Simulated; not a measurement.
# SnSb (Stistaite) (R-3m): band structure with RPBE+D3(BJ)

Aim: the band structure of SnSb (Stistaite) with RPBE+D3(BJ).

Program: an electronic-structure code. These are calculated values, not measurements. Logs are shortened: lines on timing, memory, paths and dates and some standing lists are left out, and cuts for length are marked.

### Step 1. The structure

The structure is trigonal, space group R-3m (No. 166). Conventional cell: a = 4.307 Å, b = 4.307 Å, c = 10.721 Å, α = 90.00°, β = 90.00°, γ = 120.00°. Around Sb (site symmetry -3m) lie 6 Sn at 3.06 Å. Sn (site symmetry -3m) has 6 Sb at 3.06 Å as nearest neighbours.

### Step 2. Band structure, RPBE+D3(BJ)

Input file input.yaml:

```yaml
crystal:
  lattice:
    - [2.1534146819, 1.2432745463, 3.5737473948]
    - [-2.1534146819, 1.2432745463, 3.5737473948]
    - [0.0, -2.4865490925, 3.5737473948]
  atoms:
    - { symbol: Sb, position: [0.5, 0.5, 0.5] }
    - { symbol: Sn, position: [0.0, 0.0, 0.0] }
hamiltonian:
  xc: rpbe
  pseudopotentials: { kind: paw, core: large }
  dispersion: d3bj
kpoints:
  mp_grid: { grid: [6, 6, 6] }
  band_path:
    path:
      - [[0.0, 0.0, 0.0], [0.5, 0.0, 0.0], [0.5, 0.2473520975, -0.2473520975]]
      - [[0.7526479025, 0.5, 0.2473520975], [0.5, 0.5, 0.5], [0.0, 0.0, 0.0], [0.3736760487, 0.0, -0.3736760487]]
      - [[0.6263239513, 0.3736760487, 0.0], [0.5, 0.5, 0.0], [0.6263239513, 0.6263239513, 0.2473520975], [0.5, 0.5, 0.5]]
      - [[0.5, 0.0, 0.0], [0.7526479025, 0.3736760487, 0.3736760487]]
    npoints: 4
scf:
  occupations: { method: gaussian, width: 0.025 }
  n_extra_bands: 6
output:
  forces: true
  stress: true
  eigenvalues: true
  fatbands: false
  write_density: true
  write_potential: true
  elf: true
  volumetric_format: npy
```

Potentials or basis: built-in PAW.

The run is started by

```bash
dft run input.yaml --threads 1 --pin off --max-ram 2560MiB --backend cpu --events-out ev --progress --plain --runs-dir out
```

What it wrote:

```text
Warning: of Sb, Sn the run reads no dataset of the core that `hamiltonian.pseudopotentials.core` asks for: this build lists none beside the file that it uses, or the input names that file
Warning: RAYON_NUM_THREADS=1 ignored (pool sized by the plan → 1); use --threads N
scf.n_extra_bands = 6 over 15 filled bands (N_el = 29.0): the run solves 21 bands
Engine: dft, x86_64-unknown-linux-gnu
Pseudopotentials: kind: paw
Pseudopotential: Sb, paw, valence charge 15, recommended cutoff 420 eV (normal), Sb.paw
Pseudopotential: Sn, paw, valence charge 14, recommended cutoff 420 eV (normal), Sn.paw
Functional definition: RPBE
  parameter kappa = 0.804
  parameter beta = 0.06672455060314922
  exchange = rpbe_x(kappa = kappa, mu = beta*pi^2/3)
  correlation = pbe_c(beta = beta)
Crystal: 2 atoms, lattice volume = 57.408 Å³
Basis set: ecut = 420 eV, 1115 PW (Γ), exchange–correlation on 60×60×60 points (8 copies of the dense FFT grid, shifted against one another)
Bands: 21, of which v1, the nominal top of the filled ones, is band 15 counted from 1 (14 counted from 0)
Symmetry: 12 space group operations
Space group: R-3m (ITA 166), of the structure as read, at distance tolerance 3.9e-5 Å
k-points: 32 of 216
Non-local potential: Sb, projectors of the file, l = 0: 2, l = 1: 2, l = 2: 2, l = 3: 2
Non-local potential: Sn, projectors of the file, l = 0: 2, l = 1: 2, l = 2: 2, l = 3: 2
PAW form: soft (Blöchl's): semilocal exchange-correlation on the pseudo side does not see the compensation charge
PAW frozen core: Sb, regenerated for the run's functional, and the local potential with it (the file was generated under x = pbe(κ = 0.804, μ = 0.2195149727645171), c = pbe(β = 0.06672455060314922))
PAW frozen core: Sn, regenerated for the run's functional, and the local potential with it (the file was generated under x = pbe(κ = 0.804, μ = 0.2195149727645171), c = pbe(β = 0.06672455060314922))
PAW one-centre angular grid: Sb, 590 points (default); XC on 64 Gauss nodes
PAW one-centre angular grid: Sn, 590 points (default); XC on 64 Gauss nodes
Initial density: superposition of atomic densities (neutral atoms: chi_scale 0, normalization atom), corrected by the library's trained network
Initial wavefunctions: pseudopotential atomic-orbital guess
Functional: x = rpbe, c = pbe(β = 0.06672455060314922)
SCF iter   1: F=—  HF=-12529.985808 eV  |F-HF|=—  |Δ(HF+E_count)|=         —  Δρ=2.98e-3  dr2=2.29e-3  ethr=1.77e-3  ⟨swp⟩=7.7  Hψ=3780  notcnv=0
preconditioner: auto → Kerker (q_TF=auto, 2.435 Å⁻¹)  [metal: Δε(μ)=0.025 eV  Ē_g=19.198 eV  σ=0.025 eV  W_gap=0.50  n_scr=14 (ndim 8)  ℏωp=21.4 eV  f_vac=0.000  D(μ)=2.74/eV (n_scr^D=26)]
SCF iter   2: F=—  HF=-12529.984506 eV  |F-HF|=—  |Δ(HF+E_count)|=   1.30e-3  Δρ=1.25e-3  dr2=6.35e-4  ethr=7.88e-6  ⟨swp⟩=2.0  Hψ=1412  notcnv=0  defer=18
preconditioner: auto → none  [insulator: Δε(μ)=0.027 eV  Ē_g=19.186 eV  σ=0.025 eV  W_gap=0.52  n_scr=14 (ndim 8)  ℏωp=21.4 eV  f_vac=0.000  D(μ)=2.70/eV (n_scr^D=20)  ε∞_Penn≈2.2]
SCF iter   3: F=—  HF=-12529.984482 eV  |F-HF|=—  |Δ(HF+E_count)|=   2.36e-5  Δρ=5.21e-4  dr2=9.13e-5  ethr=2.19e-6  ⟨swp⟩=2.0  Hψ=753  notcnv=0  defer=18
SCF iter   4: F=—  HF=-12529.984463 eV  |F-HF|=—  |Δ(HF+E_count)|=   1.96e-5  Δρ=1.50e-4  dr2=1.22e-5  ethr=3.15e-7  ⟨swp⟩=2.0  Hψ=1059  notcnv=0  defer=18
SCF iter   5: F=—  HF=-12529.984459 eV  |F-HF|=—  |Δ(HF+E_count)|=   3.42e-6  Δρ=4.27e-5  dr2=8.04e-7  ethr=4.20e-8  ⟨swp⟩=2.0  Hψ=898  notcnv=0  defer=18
SCF iter   6: F=—  HF=-12529.984460 eV  |F-HF|=—  |Δ(HF+E_count)|=   3.03e-7  Δρ=2.12e-5  dr2=1.70e-7  ethr=2.77e-9  ⟨swp⟩=2.0  Hψ=1064  notcnv=0  defer=18
SCF iter   7: F=-12529.984459 eV  HF=-12529.984459 eV  |F-HF|=4.43e-8  |Δ(HF+E_count)|=   7.98e-8  Δρ=9.77e-6  dr2=3.66e-8  ethr=3.45e-10  ⟨swp⟩=12.0  Hψ=4837  notcnv=0
SCF 1 converged in 7 iterations: F = -12529.984459 eV  dr2 = 3.66e-8
NSCF: frozen V_eff on 40 k-points
SCF converged after 7 iterations
Free energy (F): -12529.984459 eV
Harris-Foulkes:  -12529.984459 eV  (|F-HF|=4.43e-8)
Internal energy: -12529.983628 eV  (E = F + TS)
E sigma→0 (E₀):  -12529.984044 eV
Entropy (-TS):   -0.000831 eV (-0.416 meV/atom)
Fermi energy:    10.071629 eV
--- Per-component energies (eV) ---
  E_band       = -249.947589
  E_kinetic    = 392.876111
  E_local      = -2448.800838  (includes V_loc(G=0)·N_el)
  E_nonlocal   = 329.153291
  E_hartree    = 1259.298390
  E_xc         = -521.565534
  E_vxc        = -191.195082  (∫ρ·V_xc dr)
  E_paw        = -8729.247149  (= ΣΔE_a)
  E_vpaw       = -850.590801  (= ΣTr[D̂ρ^β])
  E_aug_tail   = -0.000002  (compensation charges beyond the density's cutoff)
  E_ewald      = -2807.626961
  E_disp       = -4.087393  (pairwise vdW)
  E_core_change = 0.016456  (= ΣΔE_core)
  E_smearing   = -0.000831  (= −TS)
  E_closure    = 0.000000  (closes the sum)
  Σ components = -12529.984459   (vs F -12529.984459, Δ=0.00e0)
--- Forces (eV/Å), atoms counted from 1 ---
  atom   1  Sb    -0.00000000    -0.00000000     0.00000000
  atom   2  Sn     0.00000000    -0.00000000     0.00000000
  max |Σ_I F_I| component: 3.85e-29 eV/Å
--- Stress (GPa, compression-positive) ---
      -13.385619      -0.000000      -0.000000
       -0.000000     -13.385619      -0.000000
       -0.000000      -0.000000     -13.455227
  P = ⅓ Tr σ = -13.4088 GPa (-134.088 kbar)
--- Band table (eV; the first three rows and the last of 32) ---
  k-point 0: bands = ["-18.6405", "-18.6405", "-18.6302", "-18.6302", "-18.6298", "-11.2476", "-11.2476", "-11.2395", "-11.2395", "-11.2380", "-1.4993", "7.9194", "9.3061", "9.5019", "9.5019", "14.8214", "14.8214", "14.8846", "15.5002", "15.7141", "15.7141"]
  k-point 1: bands = ["-18.6399", "-18.6398", "-18.6298", "-18.6294", "-18.6290", "-11.2509", "-11.2501", "-11.2392", "-11.2380", "-11.2360", "-1.1844", "6.1056", "9.3839", "9.5387", "10.5852", "13.5765", "13.5835", "13.8724", "15.6253", "16.1400", "16.3443"]
  k-point 2: bands = ["-18.6389", "-18.6386", "-18.6291", "-18.6275", "-18.6271", "-11.2579", "-11.2564", "-11.2389", "-11.2336", "-11.2316", "-0.2728", "3.7287", "9.6391", "9.7514", "11.1858", "11.9387", "11.9785", "12.5780", "17.1543", "17.8553", "18.0664"]
  k-point 31: bands = ["-18.6384", "-18.6384", "-18.6281", "-18.6267", "-18.6267", "-11.2612", "-11.2612", "-11.2367", "-11.2312", "-11.2312", "0.6596", "2.1341", "10.1118", "10.1118", "11.2383", "11.2383", "11.6482", "12.0108", "19.6061", "20.2553", "20.2659"]
```

bands.tsv:

```text
# k_distance	band_0	band_1	band_2	band_3	band_4	band_5	band_6	band_7	band_8	band_9	band_10	band_11	band_12	band_13	band_14	band_15	band_16	band_17	band_18	band_19	band_20
# fermi_ev = 10.071629
# lock_threshold_ev = 1e-6
[... 58 lines left out ...]
5.994292	-28.711079	-28.709343	-28.700227	-28.697810	-28.697665	-21.335887	-21.327629	-21.309297	-21.301785	-21.301644	-9.113661	-7.552323	-2.723916	-1.182486	-0.379115	2.745186	3.405380	4.984930	6.857597	8.881155	9.343393
6.149418	-28.711884	-28.709142	-28.700743	-28.697401	-28.697221	-21.338837	-21.324098	-21.309939	-21.300913	-21.300362	-8.888210	-7.203364	-3.918504	-1.728149	-1.004680	3.818242	4.491720	5.636994	6.947017	8.689543	9.174144
6.304543	-28.712454	-28.709130	-28.701553	-28.696810	-28.696794	-21.341783	-21.320695	-21.311680	-21.299215	-21.299091	-8.773866	-6.815405	-4.543712	-2.105815	-1.499365	4.474657	4.752046	5.568060	8.073477	9.227698	9.454958
```

Wall time 2.8 s (1 thread of Intel Xeon Platinum 8488C (Sapphire Rapids), shared host); peak memory 0.41 GiB.

Results:

```
Free energy            : -12529.9845 eV
Pressure               : -13.4 GPa
Band gap on the k mesh : none (metal or under the smearing width)
```

Levels at the corners of the path, in eV from the Fermi level:
| point | band 11 | band 12 | band 13 | band 14 | band 15 | band 16 | band 17 | band 18 |
| --- | --- | --- | --- | --- | --- | --- | --- | --- |
| Γ | -11.57 | -2.15 | -0.77 | -0.57 | -0.57 | 4.75 | 4.75 | 4.81 |
| L | -9.35 | -7.87 | -0.09 | -0.02 | 1.01 | 1.09 | 1.44 | 1.78 |
| B1 | -8.63 | -6.78 | -4.11 | -4.11 | 1.15 | 1.94 | 5.85 | 5.86 |
| B | -8.63 | -6.78 | -4.11 | -4.11 | 1.15 | 1.94 | 5.85 | 5.86 |
| Z | -9.41 | -7.94 | 0.04 | 0.04 | 1.17 | 1.17 | 1.58 | 1.94 |
| Γ | -11.57 | -2.15 | -0.77 | -0.57 | -0.57 | 4.75 | 4.75 | 4.81 |
| X | -8.76 | -6.80 | -4.52 | -2.20 | -1.51 | 4.66 | 4.66 | 5.46 |
| Q | -8.76 | -6.80 | -4.52 | -2.20 | -1.51 | 4.66 | 4.66 | 5.46 |
| F | -8.98 | -5.32 | -5.00 | -2.81 | -2.68 | 2.71 | 7.02 | 7.06 |
| P1 | -8.77 | -6.82 | -4.54 | -2.11 | -1.50 | 4.47 | 4.75 | 5.57 |
| Z | -9.41 | -7.94 | 0.04 | 0.04 | 1.17 | 1.17 | 1.58 | 1.94 |
| L | -9.35 | -7.87 | -0.09 | -0.02 | 1.01 | 1.09 | 1.44 | 1.78 |
| P | -8.77 | -6.82 | -4.54 | -2.11 | -1.50 | 4.47 | 4.75 | 5.57 |

Caveat: spin-orbit coupling is left out, which moves the levels of the heavy elements; pairwise dispersion overbinds metals, which lowers pressure and volume; the PAW data sets come from PBE, with cores solved anew for the run's functional, which leaves a small shift of forces and pressure.
